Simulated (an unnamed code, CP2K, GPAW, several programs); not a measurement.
# AlH3: cheap methods against density-functional theory

Aim: run AlH3 through methods of unlike cost and see what each gets, and at what price.

Method: no spin polarisation, static lattice; gaps from single points on the cell relaxed beforehand with r²SCAN, in CP2K, the unnamed code, GPAW (versions at each run).

### 1 The structure to begin with

The structure is trigonal, space group R-3c (No. 167). Conventional cell: a = 4.433 Å, b = 4.433 Å, c = 11.761 Å, α = 90.00°, β = 90.00°, γ = 120.00°. Al (site symmetry -3) has 6 H at 1.71 Å in its first shell of neighbours. H (site symmetry 2) is surrounded by 2 Al at 1.71 Å.

As a file:

```
Al H
1.0
     2.21663    1.27977    3.92035
    -2.21663    1.27977    3.92035
     0.00000   -2.55954    3.92035
Al H
2 6
Direct
  0.00000 0.00000 0.00000
  0.50000 0.50000 0.50000
  0.87725 0.62275 0.25000
  0.25000 0.87725 0.62275
  0.62275 0.25000 0.87725
  0.12275 0.37725 0.75000
  0.75000 0.12275 0.37725
  0.37725 0.75000 0.12275
```

**Question.** The methods are PBE/DZVP, PBE/SZV, coarse PBE, GLLB-SC, PBE, r2SCAN. What gap does r2SCAN give on this cell, and which other methods (full PBE left aside) come nearest to r2SCAN and farthest in gap, volume and bulk modulus?

| quantity | value |
| --- | --- |
| r2SCAN | gap 3.01 eV, 8.34 Å³/atom, B₀ 78 GPa |
| gap: nearest and farthest of the other methods | coarse PBE (-0.69 eV), PBE/SZV (-2.70 eV) |
| volume: nearest and farthest of the other methods | PBE/DZVP (+0.8 %), PBE/SZV (+6.5 %) |
| bulk modulus: nearest and farthest of the other methods | PBE/DZVP (-2 %), PBE/SZV (-8 %) |

**Reading.** Among the 4 methods compared for the gap (full PBE left aside), coarse PBE is nearest to r2SCAN and PBE/SZV farthest. For the volume, of the 3 methods compared (full PBE left aside), PBE/DZVP comes nearest to r2SCAN and PBE/SZV is farthest. Among the 3 methods compared for the bulk modulus (full PBE left aside), PBE/DZVP is nearest to r2SCAN and PBE/SZV farthest. A minimal basis or a coarse cutoff and mesh shifts results by its own error, so closeness to r2SCAN can be chance. GLLB-SC is compared with its derivative discontinuity added. CPU times: 0.94 s (coarse PBE); r2SCAN itself, 11 s. r2SCAN is a yardstick, not the truth: it usually gives gaps below the measured ones.

Hardware used for the timed runs behind this: 2 threads of Arm Neoverse V1. The hosts were shared, and the unnamed code was a development build.
